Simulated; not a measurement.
# Moment against volume in MnSe (Fm-3m)

The reference geometry is a structure as deposited in COD (the entry's cell lengths or inner coordinates differ somewhat from later room-temperature determinations); nothing is relaxed.

Common settings: PBE, 11×11×11 k mesh, Fermi–Dirac smearing of 0.03 eV. PAW means the program on its default frozen-core files; LAPW is all-electron LAPW. Site moments are integrated in spheres about the atoms, whose radii differ between the methods.

The reference run was typed so:

```yaml
crystal:
  lattice:
    - [0.0, 2.72, 2.72]
    - [2.72, 0.0, 2.72]
    - [2.72, 2.72, 0.0]
  atoms:
    - { symbol: Mn, position: [0.0, 0.0, 0.0], spin: 4.0 }
    - { symbol: Se, position: [0.5, 0.5, 0.5] }
magnetization:
  spin_polarized: true
kpoints:
  mp_grid: { grid: [11, 11, 11] }
scf:
  occupations: { method: fermi_dirac, width: 0.03 }
hamiltonian:
  xc: pbe
  pseudopotentials: { kind: paw }
output:
  forces: true
  stress: true
  eigenvalues: true
  populations: true
```

Command: `dft run input.yaml --threads 1 --pin off --max-ram 3072MiB --backend cpu --events-out ev --progress --plain --runs-dir out`

The input for «volume scaled by 0.76» by LAPW differs from it in these lines, output keys apart:

```diff
-    - [0.0, 2.72, 2.72]
-    - [2.72, 0.0, 2.72]
-    - [2.72, 2.72, 0.0]
+    - [0.0, 2.4822190336, 2.4822190336]
+    - [2.4822190336, 0.0, 2.4822190336]
+    - [2.4822190336, 2.4822190336, 0.0]
-  pseudopotentials: { kind: paw }
+  pseudopotentials: { kind: all_electron, lapw: { basis_error: 0.0005 } }
```

The cell shown is scaled evenly to other volumes, and every spin-polarised run starts from the same moments.

The search for lower states is left at its default.

| V/V₀ | Å³/atom | M PAW (μB/cell) | M LAPW (μB/cell) | largest site moment, PAW (μB) | P PAW (GPa) | P LAPW (GPa) | F − F(unpolarised), PAW (meV/atom) |
| --- | --- | --- | --- | --- | --- | --- | --- |
| 0.7 | 14.09 | 3.36 | 3.36 | 3.05 | 31.1 | 31.1 | -403 |
| 0.76 | 15.29 | 3.82 | 3.82 | 3.46 | 20.3 | 20.3 | ? |
| 0.82 | 16.50 | 4.11 | – | 3.73 | ? | – | -707 |
| 0.88 | 17.71 | 4.31 | 4.31 | 3.92 | 5.6 | 5.6 | -853 |
| 0.94 | 18.92 | 4.54 | – | 4.12 | 1.7 | – | ? |
| 1 | 20.12 | 4.75 | 4.75 | 4.29 | -1.1 | -1.1 | -1122 |
| 1.06 | 21.33 | 4.83 | – | 4.38 | -4.0 | – | -1243 |
| 1.12 | 22.54 | 4.92 | 4.92 | 4.47 | -5.9 | -5.9 | -1352 |
| 1.2 | 24.15 | 4.99 | 4.99 | 4.55 | -8.0 | -8.0 | -1479 |

**Question.** What belongs in the row "0.94", column "F − F(unpolarised), PAW (meV/atom)"?

**Answer.** -990.

**Question.** What belongs in the row "0.76", column "F − F(unpolarised), PAW (meV/atom)"?

**Answer.** -553.

**Question.** What belongs in the row "0.82", column "P PAW (GPa)"?

**Answer.** 12.1.

The moments survive down to the smallest volume, V/V₀ = 0.7 at 31 GPa, where the largest is 3.05 μB.

**Question.** How fast does the largest site moment change with volume about V₀?

**Answer.** d ln m/d ln V ≈ ln(4.378/4.119)/ln(1.06/0.94) = 0.51. Wider spacing narrows the bands and raises the moment.

 These are results for the start and cell typed. The real compound can order otherwise, in a larger cell, or not at all, since semilocal functionals at zero temperature often overstate magnetism.

Timing: 24 timed runs behind this (inputs of 2 atoms) needed 1.8 to 38 s of wall time each (median 7.4 s), on one thread of Arm Neoverse V1. The hosts were shared, and the program was a development build.
